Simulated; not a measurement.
## ZrBrN: reading a single point

```yaml
crystal:
  lattice:
    - [4.09710, 0.00000, 0.00000]
    - [0.00000, 3.56456, 0.00000]
    - [0.00000, 0.00000, 8.66104]
  atoms:
    - { symbol: Zr, position: [0.00000, 0.50000, 0.09500] }
    - { symbol: Zr, position: [0.50000, 0.00000, 0.90500] }
    - { symbol: N, position: [0.00000, 0.00000, 0.96500] }
    - { symbol: N, position: [0.50000, 0.50000, 0.03500] }
    - { symbol: Br, position: [0.00000, 0.00000, 0.35000] }
    - { symbol: Br, position: [0.50000, 0.50000, 0.65000] }
```

Method: PBE, no spin polarisation; PAW, plane waves to 420 eV, 6×7×3 Γ-centred mesh, fermi-dirac occupations (width 0.1 eV), atoms fixed.

**Electronic structure.** The gap is 1.61 eV, direct at the points sampled.
**Forces.** The largest is on Zr1 (and as large on other atoms): 2.16 eV/Å, components (0.00, 0.00, 2.16). It makes 122° with the line to a nearest neighbour, N3 at 2.11 Å.
**Formation energy.** -1.59 eV an atom against the elements' usual phases (free molecules for gases, crystals otherwise, with no correction for O₂ or N₂), so it is bound against them; other compounds may still compete. Relaxing would lower it.
**Stress.** The pressure is 4.4 GPa (compression positive), so with the atoms held at these fractions the cell would first expand; the forces are large, so a full relaxation may end otherwise. The principal stresses 0.4, 5.2, 7.7 GPa differ, so its shape would change too.
**Band edges.** Within 0.7 eV of the edges, the states project mainly on Br p (66 %) and N p (28 %) below the gap and on Zr d (87 %) above it.

Origin: a database entry at a rescaled volume. Caveats: forces this large suggest misplaced atoms in the database entry; atoms or cell far from equilibrium.

Time and hardware: the run behind this (6 atoms in its input) took 44 s of wall time on one thread (processor not recorded). The program was a development build.
